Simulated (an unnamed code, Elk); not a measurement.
# Core levels of HfN

```
CELL_PARAMETERS angstrom
0.00000 2.25586 2.25586
2.25586 0.00000 2.25586
2.25586 2.25586 0.00000
ATOMIC_POSITIONS crystal
Hf 0.00000 0.00000 0.00000
N 0.50000 0.50000 0.50000
```

Atom numbers follow the list: Hf1, N2.

The conventional cell has a = 4.512 Å, b = 4.512 Å, c = 4.512 Å, α = 90.00°, β = 90.00°, γ = 90.00°. Around Hf (atom 1) lie 6 N at 2.26 Å. N (atom 2) is surrounded by 6 Hf at 2.26 Å.

The cell is the one relaxed in the Materials Project (mp-2828), not relaxed further here; entries there can be hypothetical.

Spin polarisation is left out, and whether a magnetic state lies lower isn't shown here.

Theory: DFT, PBE, all-electron APW+lo, Dirac cores, scalar-relativistic bands in Elk 11.2.3 with local patches.

Settings: a Γ-centred 13×13×13 k mesh, Fermi–Dirac smearing of 0.0816 eV, R·Kmax = 8 on the mean sphere radius, lmax = 10, no spin polarisation; the unnamed code's LAPW agrees with Elk's plain run of this crystal in finding no gap (where the two part, Elk's levels and gaps are left out).

Levels are Kohn–Sham eigenvalues in eV below the Fermi level. Cores are solved by the Dirac equation on point nuclei, without Breit or QED terms; the bands are scalar-relativistic. These are initial-state values: measured binding energies are usually larger (except deep s levels of the heaviest atoms), while splittings and shifts carry over better.

Hf1 (sphere radius 2.38 bohr, 69.54 e inside): 1s 65198.0, 2s 11139.6, 2p1/2 10638.0, 2p3/2 9446.0, 3s 2535.0, 3p1/2 2312.8, 3p3/2 2057.4, 3d3/2 1681.82, 3d5/2 1626.11, 4s 507.42, 4p1/2 416.43, 4p3/2 357.97, 4d3/2 208.56, 4d5/2 197.85

**Question.** List the core levels of N2.

**Answer.** 1s 377.85.

**Question.** What are the spin–orbit splittings of the core shells of Hf1?

**Answer.** 2p 1192.0 eV, 3p 255.4 eV, 3d 55.7 eV, 4p 58.5 eV, 4d 10.7 eV.

Shifts from these values (positive: deeper below the Fermi level) under changes of the run:

```tsv
change	Hf1 1s (eV)	Hf1 4d5/2 (eV)	N2 1s (eV)
volume scaled by 1.02	+0.08	+0.07	+0.03
volume scaled by 0.98	-0.08	-0.07	-0.03
```

Wall-clock times with 2 atoms in the input: unnamed code, 46 s, on one thread of Arm Neoverse N1 (where recorded). Each time covers all that its run computed. Some hosts were shared, so the times are rough. The unnamed code was a development build.
